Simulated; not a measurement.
ScAl: input, output and frames of a trajectory

Theory: DFT PBE, scalar-relativistic, plane waves, PAW. The runs took a 420 eV cutoff, a shifted (0.5, 0.5, 0.5 steps) 4×4×4 mesh and Fermi–Dirac smearing (0.1 eV). The mesh is coarse. No spin polarisation.

16 atoms, starting at 1.04 times the perfect crystal's volume (space group Pm-3m, the cell as given, not relaxed at this level); constant energy, velocities drawn at 1200 K, fixed cell; 26 steps of 3 fs. The run is short and not equilibrated.

The run converged.

Command:
```bash
dft run input.yaml --threads 4 --pin off --max-ram 5120MiB --backend cpu --events-out ev --progress --plain --runs-dir out
```

Input:
```yaml
crystal:
  lattice:
    - [0.0, 6.8294015062, 0.0]
    - [0.0, 0.0, 6.8294015062]
    - [6.8294015062, 0.0, 0.0]
  atoms:
    - { symbol: Sc, position: [0.25, 0.25, 0.25] }
    - { symbol: Sc, position: [0.25, 0.75, 0.25] }
    - { symbol: Sc, position: [0.75, 0.25, 0.25] }
    - { symbol: Sc, position: [0.75, 0.75, 0.25] }
    - { symbol: Sc, position: [0.25, 0.25, 0.75] }
    - { symbol: Sc, position: [0.25, 0.75, 0.75] }
    - { symbol: Sc, position: [0.75, 0.25, 0.75] }
    - { symbol: Sc, position: [0.75, 0.75, 0.75] }
    - { symbol: Al, position: [0.0, 0.0, 0.0] }
    - { symbol: Al, position: [0.0, 0.5, 0.0] }
    - { symbol: Al, position: [0.5, 0.0, 0.0] }
    - { symbol: Al, position: [0.5, 0.5, 0.0] }
    - { symbol: Al, position: [0.0, 0.0, 0.5] }
    - { symbol: Al, position: [0.0, 0.5, 0.5] }
    - { symbol: Al, position: [0.5, 0.0, 0.5] }
    - { symbol: Al, position: [0.5, 0.5, 0.5] }
basis:
  ecutwfc: 420
kpoints:
  mp_grid: { grid: [4, 4, 4], shift: [0.5, 0.5, 0.5] }
hamiltonian:
  xc: pbe
scf:
  occupations: { method: fermi_dirac, width: 0.1034 }
  lower_state_search: "off"
  convergence: { dr2_threshold: 1.0e-07 }
output:
  forces: true
  stress: true
md:
  timestep: 3.0
  n_steps: 26
  ensemble: nve
  temperature: 1200.0
  initial_velocities: maxwell_boltzmann
  seed: 34385
```

Output (its end):
```
...
SCF converged after 6 iterations
Free energy (F): -21392.501868 eV
Harris-Foulkes:  -21392.501868 eV  (|F-HF|=9.31e-9)
Internal energy: -21392.143823 eV  (E = F + TS)
E sigma→0 (E₀):  -21392.322846 eV
Entropy (-TS):   -0.358046 eV (-22.378 meV/atom)
Fermi energy:    9.044122 eV
--- Per-component energies (eV) ---
  E_band       = -1267.191682
  E_kinetic    = 2271.817681
  E_local      = -7589.703101  (includes V_loc(G=0)·N_el)
  E_nonlocal   = 750.236385
  E_hartree    = 2763.944037
  E_xc         = -1153.040242
  E_vxc        = -1265.676593  (∫ρ·V_xc dr)
  E_paw        = -11385.514818  (= ΣΔE_a)
  E_vpaw       = -961.757832  (= ΣTr[D̂ρ^β])
  E_aug_tail   = 0.000066  (compensation charges beyond the density's cutoff)
  E_ewald      = -7049.883832
  E_smearing   = -0.358046  (= −TS)
  E_closure    = 0.000000  (closes the sum)
  Σ components = -21392.501868   (vs F -21392.501868, Δ=0.00e0)
--- Forces (eV/Å), atoms counted from 1 ---
  atom   1  Sc     0.29547548     0.21993453     0.94693418
  atom   2  Sc     0.43817153     0.44131352    -0.40793295
  atom   3  Sc    -0.16280818     0.65852853    -0.06890491
  atom   4  Sc    -0.33012044    -0.49131878    -0.16970568
  atom   5  Sc     0.07536961    -0.35354325    -0.51621895
  atom   6  Sc    -0.04243165     0.17157591     0.10743065
  atom   7  Sc    -0.07495669     0.05355301    -1.56952517
  atom   8  Sc    -0.19179462    -0.19029280     0.61305837
  atom   9  Al     0.19543498    -0.23851625    -0.08725887
  atom  10  Al    -1.10883877    -0.57262203    -0.12292708
  atom  11  Al    -0.02357057    -0.02083022     0.40139623
  atom  12  Al     0.23799197     0.22627647     0.48234004
  atom  13  Al    -0.08424029    -0.15323806     0.04185402
  atom  14  Al     0.80700692     0.36083649     0.50539333
  atom  15  Al    -0.46296304     0.35985665     0.02341280
  atom  16  Al     0.43226977    -0.47151009    -0.17934507
  max |Σ_I F_I| component: 3.99e-6 eV/Å
--- Stress (GPa, compression-positive) ---
       -2.601805       0.009631       0.169101
        0.009631      -1.830363      -0.653699
        0.169101      -0.653699       1.767164
  P = ⅓ Tr σ = -0.8883 GPa (-8.883 kbar)
--- MD trajectory: 26 steps, t = 0.0 → 78.0 fs ---
  final state: T = 567.0 K   F+E_penalty+E_count = -21392.50186846 eV   E_kin = 1.099424 eV
  conserved energy: peak-to-peak 6.000e-3 eV (3.750e-4 eV/atom) over 78.0 fs
```

Frames along the run (Å, eV/Å; dE is the potential energy from the first frame):

```xyz
16
Lattice="0.000 6.829 0.000 0.000 0.000 6.829 6.829 0.000 0.000" Properties=species:S:1:pos:R:3:forces:R:3 pbc="T T T" time_fs=0.00 dE_eV=0.0000 T_K=1200
Sc    1.707    1.707    1.707    0.000    0.000    0.000
Sc    1.707    1.707    5.122    0.000    0.000    0.000
Sc    1.707    5.122    1.707    0.000    0.000    0.000
Sc    1.707    5.122    5.122    0.000    0.000    0.000
Sc    5.122    1.707    1.707    0.000    0.000    0.000
Sc    5.122    1.707    5.122    0.000    0.000    0.000
Sc    5.122    5.122    1.707    0.000    0.000    0.000
Sc    5.122    5.122    5.122    0.000    0.000    0.000
Al    0.000    0.000    0.000    0.000    0.000    0.000
Al    0.000    0.000    3.415    0.000    0.000    0.000
Al    0.000    3.415    0.000    0.000    0.000    0.000
Al    0.000    3.415    3.415    0.000    0.000    0.000
Al    3.415    0.000    0.000    0.000    0.000    0.000
Al    3.415    0.000    3.415    0.000    0.000    0.000
Al    3.415    3.415    0.000    0.000    0.000    0.000
Al    3.415    3.415    3.415    0.000    0.000    0.000
16
Lattice="0.000 6.829 0.000 0.000 0.000 6.829 6.829 0.000 0.000" Properties=species:S:1:pos:R:3:forces:R:3 pbc="T T T" time_fs=6.00 dE_eV=0.1043 T_K=1146
Sc    1.700    1.710    1.632    0.026    0.011    0.234
Sc    1.705    1.708    5.130   -0.062   -0.139    0.153
Sc    1.707    5.073    1.693    0.065    0.187    0.073
Sc    1.696    5.117    5.135    0.131    0.180   -0.002
Sc    5.118    1.747    1.724    0.000   -0.139   -0.024
Sc    5.102    1.707    5.084    0.155   -0.113    0.219
Sc    5.148    5.131    1.734   -0.234   -0.109    0.177
Sc    5.156    5.127    5.144   -0.241    0.084   -0.335
Al   -0.019   -0.019    0.024   -0.024    0.130   -0.060
Al    0.022   -0.024    3.379    0.082    0.236    0.130
Al   -0.094    3.383    0.028    0.361    0.137   -0.240
Al    0.046    3.415    3.478   -0.161   -0.108   -0.309
Al    3.458   -0.025    0.031   -0.112    0.092   -0.115
Al    3.407    0.068    3.413   -0.112   -0.434   -0.110
Al    3.412    3.466   -0.036    0.181   -0.235    0.121
Al    3.403    3.391    3.410   -0.054    0.220    0.087
16
Lattice="0.000 6.829 0.000 0.000 0.000 6.829 6.829 0.000 0.000" Properties=species:S:1:pos:R:3:forces:R:3 pbc="T T T" time_fs=12.00 dE_eV=0.3891 T_K=1000
Sc    1.693    1.713    1.559    0.065    0.019    0.465
Sc    1.702    1.708    5.139   -0.105   -0.267    0.281
Sc    1.708    5.025    1.679    0.089    0.356    0.125
Sc    1.685    5.114    5.147    0.254    0.370   -0.001
Sc    5.113    1.785    1.741   -0.030   -0.321   -0.007
Sc    5.082    1.706    5.048    0.309   -0.194    0.436
Sc    5.173    5.139    1.763   -0.447   -0.222    0.325
Sc    5.188    5.133    5.163   -0.435    0.155   -0.637
Al   -0.037   -0.037    0.047   -0.033    0.247   -0.105
Al    0.045   -0.046    3.345    0.169    0.456    0.254
Al   -0.184    3.353    0.053    0.712    0.280   -0.484
Al    0.090    3.413    3.538   -0.327   -0.200   -0.607
Al    3.500   -0.049    0.061   -0.215    0.177   -0.207
Al    3.397    0.130    3.410   -0.230   -0.801   -0.235
Al    3.413    3.515   -0.070    0.352   -0.463    0.235
Al    3.391    3.371    3.406   -0.126    0.405    0.164
16
Lattice="0.000 6.829 0.000 0.000 0.000 6.829 6.829 0.000 0.000" Properties=species:S:1:pos:R:3:forces:R:3 pbc="T T T" time_fs=18.00 dE_eV=0.7754 T_K=802
Sc    1.686    1.716    1.489    0.114    0.027    0.691
Sc    1.698    1.706    5.151   -0.119   -0.373    0.362
Sc    1.709    4.980    1.667    0.070    0.504    0.150
Sc    1.676    5.113    5.160    0.354    0.540    0.005
Sc    5.108    1.820    1.758   -0.081   -0.525    0.050
Sc    5.065    1.703    5.015    0.446   -0.240    0.630
Sc    5.194    5.145    1.793   -0.612   -0.329    0.424
Sc    5.217    5.140    5.177   -0.575    0.206   -0.888
Al   -0.057   -0.051    0.068   -0.032    0.339   -0.132
Al    0.070   -0.061    3.314    0.248    0.638    0.356
Al   -0.265    3.327    0.071    1.022    0.427   -0.717
Al    0.130    3.409    3.589   -0.479   -0.261   -0.868
Al    3.540   -0.070    0.088   -0.304    0.248   -0.273
Al    3.385    0.182    3.404   -0.342   -1.074   -0.354
Al    3.417    3.557   -0.101    0.495   -0.661    0.330
Al    3.377    3.355    3.405   -0.204    0.532    0.235
16
Lattice="0.000 6.829 0.000 0.000 0.000 6.829 6.829 0.000 0.000" Properties=species:S:1:pos:R:3:forces:R:3 pbc="T T T" time_fs=24.00 dE_eV=1.1560 T_K=606
Sc    1.680    1.719    1.425    0.168    0.040    0.910
Sc    1.693    1.701    5.165   -0.101   -0.444    0.381
Sc    1.711    4.939    1.655    0.017    0.631    0.149
Sc    1.670    5.117    5.172    0.422    0.658    0.011
Sc    5.103    1.852    1.775   -0.133   -0.715    0.122
Sc    5.052    1.699    4.987    0.541   -0.265    0.776
Sc    5.211    5.149    1.827   -0.711   -0.418    0.462
Sc    5.242    5.148    5.184   -0.662    0.238   -1.075
Al   -0.077   -0.062    0.088   -0.029    0.395   -0.139
Al    0.098   -0.068    3.288    0.303    0.767    0.423
Al   -0.332    3.306    0.080    1.262    0.563   -0.902
Al    0.163    3.402    3.630   -0.592   -0.286   -1.061
Al    3.575   -0.088    0.112   -0.374    0.299   -0.314
Al    3.368    0.221    3.394   -0.431   -1.241   -0.441
Al    3.428    3.592   -0.129    0.589   -0.808    0.398
Al    3.360    3.347    3.406   -0.268    0.585    0.300
16
Lattice="0.000 6.829 0.000 0.000 0.000 6.829 6.829 0.000 0.000" Properties=species:S:1:pos:R:3:forces:R:3 pbc="T T T" time_fs=30.00 dE_eV=1.4293 T_K=466
Sc    1.676    1.722    1.367    0.222    0.060    1.115
Sc    1.688    1.693    5.182   -0.055   -0.471    0.334
Sc    1.713    4.903    1.645   -0.056    0.738    0.121
Sc    1.667    5.125    5.185    0.450    0.699    0.010
Sc    5.097    1.878    1.793   -0.158   -0.849    0.171
Sc    5.043    1.692    4.965    0.572   -0.282    0.854
Sc    5.222    5.149    1.865   -0.738   -0.474    0.434
Sc    5.261    5.159    5.183   -0.704    0.257   -1.191
Al   -0.097   -0.067    0.106   -0.031    0.406   -0.130
Al    0.130   -0.066    3.267    0.316    0.829    0.444
Al   -0.383    3.292    0.078    1.408    0.660   -0.992
Al    0.189    3.391    3.657   -0.646   -0.272   -1.164
Al    3.606   -0.103    0.132   -0.421    0.324   -0.332
Al    3.346    0.243    3.378   -0.478   -1.298   -0.469
Al    3.446    3.615   -0.151    0.617   -0.891    0.434
Al    3.340    3.346    3.412   -0.298    0.564    0.360
16
Lattice="0.000 6.829 0.000 0.000 0.000 6.829 6.829 0.000 0.000" Properties=species:S:1:pos:R:3:forces:R:3 pbc="T T T" time_fs=36.00 dE_eV=1.5364 T_K=411
Sc    1.673    1.726    1.319    0.270    0.088    1.297
Sc    1.682    1.681    5.202    0.011   -0.444    0.224
Sc    1.714    4.872    1.635   -0.131    0.826    0.072
Sc    1.667    5.139    5.198    0.438    0.649   -0.001
Sc    5.089    1.898    1.812   -0.138   -0.899    0.156
Sc    5.038    1.684    4.949    0.531   -0.301    0.856
Sc    5.227    5.146    1.906   -0.696   -0.484    0.340
Sc    5.275    5.171    5.173   -0.710    0.269   -1.229
Al   -0.117   -0.067    0.123   -0.043    0.373   -0.110
Al    0.166   -0.052    3.252    0.273    0.816    0.419
Al   -0.417    3.287    0.063    1.450    0.695   -0.952
Al    0.207    3.377    3.669   -0.629   -0.227   -1.163
Al    3.632   -0.113    0.147   -0.442    0.319   -0.330
Al    3.318    0.249    3.356   -0.469   -1.253   -0.428
Al    3.473    3.628   -0.167    0.570   -0.901    0.439
Al    3.316    3.352    3.422   -0.283    0.473    0.409
16
Lattice="0.000 6.829 0.000 0.000 0.000 6.829 6.829 0.000 0.000" Properties=species:S:1:pos:R:3:forces:R:3 pbc="T T T" time_fs=42.00 dE_eV=1.4811 T_K=439
Sc    1.672    1.730    1.280    0.309    0.121    1.442
Sc    1.676    1.666    5.223    0.087   -0.363    0.068
Sc    1.715    4.848    1.626   -0.195    0.893    0.009
Sc    1.671    5.158    5.211    0.388    0.516   -0.020
Sc    5.080    1.910    1.832   -0.077   -0.864    0.067
Sc    5.037    1.673    4.940    0.429   -0.319    0.793
Sc    5.227    5.139    1.949   -0.602   -0.442    0.180
Sc    5.284    5.185    5.154   -0.689    0.274   -1.181
Al   -0.138   -0.062    0.138   -0.062    0.301   -0.087
Al    0.206   -0.029    3.243    0.168    0.726    0.352
Al   -0.431    3.291    0.036    1.394    0.663   -0.782
Al    0.217    3.359    3.666   -0.547   -0.162   -1.060
Al    3.651   -0.119    0.158   -0.435    0.284   -0.309
Al    3.283    0.239    3.328   -0.400   -1.120   -0.325
Al    3.506    3.629   -0.178    0.455   -0.837    0.417
Al    3.288    3.364    3.437   -0.223    0.329    0.437
16
Lattice="0.000 6.829 0.000 0.000 0.000 6.829 6.829 0.000 0.000" Properties=species:S:1:pos:R:3:forces:R:3 pbc="T T T" time_fs=48.00 dE_eV=1.3229 T_K=520
Sc    1.674    1.736    1.252    0.336    0.155    1.533
Sc    1.671    1.648    5.245    0.166   -0.236   -0.108
Sc    1.714    4.831    1.618   -0.239    0.935   -0.056
Sc    1.678    5.181    5.223    0.304    0.324   -0.042
Sc    5.071    1.916    1.853    0.000   -0.771   -0.077
Sc    5.039    1.659    4.937    0.296   -0.326    0.687
Sc    5.222    5.129    1.994   -0.478   -0.358   -0.044
Sc    5.287    5.202    5.125   -0.646    0.264   -1.042
Al   -0.160   -0.053    0.152   -0.079    0.203   -0.067
Al    0.247    0.004    3.237    0.001    0.569    0.258
Al   -0.428    3.303   -0.001    1.262    0.582   -0.525
Al    0.220    3.340    3.650   -0.416   -0.090   -0.871
Al    3.665   -0.122    0.165   -0.402    0.222   -0.273
Al    3.244    0.214    3.296   -0.272   -0.920   -0.179
Al    3.546    3.619   -0.183    0.291   -0.704    0.375
Al    3.258    3.380    3.458   -0.126    0.151    0.432
16
Lattice="0.000 6.829 0.000 0.000 0.000 6.829 6.829 0.000 0.000" Properties=species:S:1:pos:R:3:forces:R:3 pbc="T T T" time_fs=54.00 dE_eV=1.1459 T_K=610
Sc    1.678    1.743    1.237    0.351    0.185    1.558
Sc    1.668    1.628    5.266    0.244   -0.079   -0.273
Sc    1.711    4.821    1.608   -0.258    0.948   -0.111
Sc    1.688    5.206    5.236    0.191    0.107   -0.064
Sc    5.062    1.916    1.874    0.065   -0.660   -0.235
Sc    5.044    1.643    4.940    0.162   -0.306    0.561
Sc    5.214    5.116    2.039   -0.351   -0.247   -0.324
Sc    5.285    5.220    5.089   -0.584    0.228   -0.809
Al   -0.183   -0.042    0.165   -0.082    0.095   -0.054
Al    0.289    0.044    3.235   -0.217    0.359    0.152
Al   -0.409    3.322   -0.044    1.075    0.477   -0.245
Al    0.217    3.319    3.622   -0.258   -0.022   -0.620
Al    3.674   -0.121    0.169   -0.348    0.142   -0.222
Al    3.201    0.178    3.263   -0.088   -0.675   -0.017
Al    3.589    3.600   -0.184    0.104   -0.517    0.317
Al    3.226    3.398    3.484   -0.006   -0.035    0.386
16
Lattice="0.000 6.829 0.000 0.000 0.000 6.829 6.829 0.000 0.000" Properties=species:S:1:pos:R:3:forces:R:3 pbc="T T T" time_fs=60.00 dE_eV=1.0242 T_K=673
Sc    1.685    1.751    1.233    0.353    0.208    1.507
Sc    1.666    1.607    5.285    0.317    0.086   -0.396
Sc    1.706    4.818    1.598   -0.254    0.928   -0.143
Sc    1.698    5.233    5.247    0.058   -0.102   -0.083
Sc    5.053    1.911    1.892    0.101   -0.558   -0.372
Sc    5.050    1.625    4.946    0.056   -0.247    0.434
Sc    5.203    5.101    2.081   -0.243   -0.132   -0.647
Sc    5.279    5.241    5.046   -0.504    0.160   -0.495
Al   -0.207   -0.029    0.177   -0.060   -0.010   -0.050
Al    0.328    0.089    3.236   -0.470    0.118    0.050
Al   -0.376    3.348   -0.091    0.846    0.363    0.004
Al    0.211    3.298    3.587   -0.097    0.040   -0.333
Al    3.679   -0.119    0.170   -0.280    0.054   -0.161
Al    3.157    0.133    3.228    0.138   -0.406    0.140
Al    3.633    3.574   -0.180   -0.079   -0.296    0.250
Al    3.194    3.416    3.516    0.119   -0.206    0.295
16
Lattice="0.000 6.829 0.000 0.000 0.000 6.829 6.829 0.000 0.000" Properties=species:S:1:pos:R:3:forces:R:3 pbc="T T T" time_fs=66.00 dE_eV=1.0005 T_K=685
Sc    1.695    1.760    1.241    0.343    0.222    1.382
Sc    1.666    1.587    5.301    0.379    0.239   -0.460
Sc    1.699    4.823    1.587   -0.232    0.871   -0.146
Sc    1.709    5.258    5.259   -0.085   -0.280   -0.103
Sc    5.045    1.902    1.908    0.108   -0.477   -0.467
Sc    5.057    1.605    4.957   -0.012   -0.143    0.315
Sc    5.190    5.085    2.118   -0.164   -0.034   -0.985
Sc    5.269    5.262    4.999   -0.409    0.061   -0.125
Al   -0.232   -0.017    0.189   -0.006   -0.103   -0.056
Al    0.361    0.135    3.236   -0.732   -0.131   -0.036
Al   -0.331    3.379   -0.138    0.581    0.246    0.193
Al    0.204    3.278    3.547    0.050    0.099   -0.038
Al    3.680   -0.116    0.169   -0.207   -0.030   -0.092
Al    3.115    0.083    3.196    0.388   -0.135    0.280
Al    3.677    3.545   -0.174   -0.239   -0.062    0.176
Al    3.164    3.431    3.551    0.238   -0.342    0.162
16
Lattice="0.000 6.829 0.000 0.000 0.000 6.829 6.829 0.000 0.000" Properties=species:S:1:pos:R:3:forces:R:3 pbc="T T T" time_fs=72.00 dE_eV=1.0790 T_K=645
Sc    1.707    1.772    1.259    0.323    0.227    1.190
Sc    1.670    1.569    5.314    0.422    0.362   -0.460
Sc    1.691    4.834    1.574   -0.199    0.779   -0.120
Sc    1.720    5.281    5.269   -0.220   -0.411   -0.130
Sc    5.038    1.889    1.920    0.094   -0.413   -0.514
Sc    5.063    1.583    4.969   -0.041    0.001    0.206
Sc    5.176    5.069    2.147   -0.111    0.030   -1.305
Sc    5.256    5.284    4.952   -0.303   -0.060    0.260
Al   -0.256   -0.006    0.200    0.081   -0.180   -0.069
Al    0.384    0.180    3.237   -0.960   -0.367   -0.095
Al   -0.280    3.412   -0.183    0.285    0.119    0.321
Al    0.198    3.259    3.506    0.165    0.160    0.240
Al    3.678   -0.114    0.166   -0.139   -0.101   -0.023
Al    3.078    0.031    3.167    0.626    0.124    0.401
Al    3.717    3.515   -0.165   -0.367    0.162    0.100
Al    3.136    3.442    3.588    0.344   -0.432   -0.002
16
Lattice="0.000 6.829 0.000 0.000 0.000 6.829 6.829 0.000 0.000" Properties=species:S:1:pos:R:3:forces:R:3 pbc="T T T" time_fs=78.00 dE_eV=1.2302 T_K=567
Sc    1.722    1.785    1.287    0.295    0.220    0.947
Sc    1.676    1.554    5.322    0.438    0.441   -0.408
Sc    1.681    4.851    1.561   -0.163    0.659   -0.069
Sc    1.729    5.301    5.278   -0.330   -0.491   -0.170
Sc    5.032    1.873    1.928    0.075   -0.354   -0.516
Sc    5.069    1.562    4.983   -0.042    0.172    0.107
Sc    5.161    5.053    2.166   -0.075    0.054   -1.570
Sc    5.240    5.306    4.906   -0.192   -0.190    0.613
Al   -0.280    0.003    0.210    0.195   -0.239   -0.087
Al    0.395    0.220    3.236   -1.109   -0.573   -0.123
Al   -0.225    3.447   -0.223   -0.024   -0.021    0.401
Al    0.193    3.242    3.469    0.238    0.226    0.482
Al    3.674   -0.113    0.164   -0.084   -0.153    0.042
Al    3.048   -0.020    3.143    0.807    0.361    0.505
Al    3.753    3.487   -0.155   -0.463    0.360    0.023
Al    3.113    3.448    3.625    0.432   -0.472   -0.179
```

Wall-clock times with 16 atoms in the input: PBE single point, 0.75 s; PBE dynamics run, 95 s. They ran on 4 threads (processor not recorded). This isn't a like-for-like benchmark. The program was a development build.
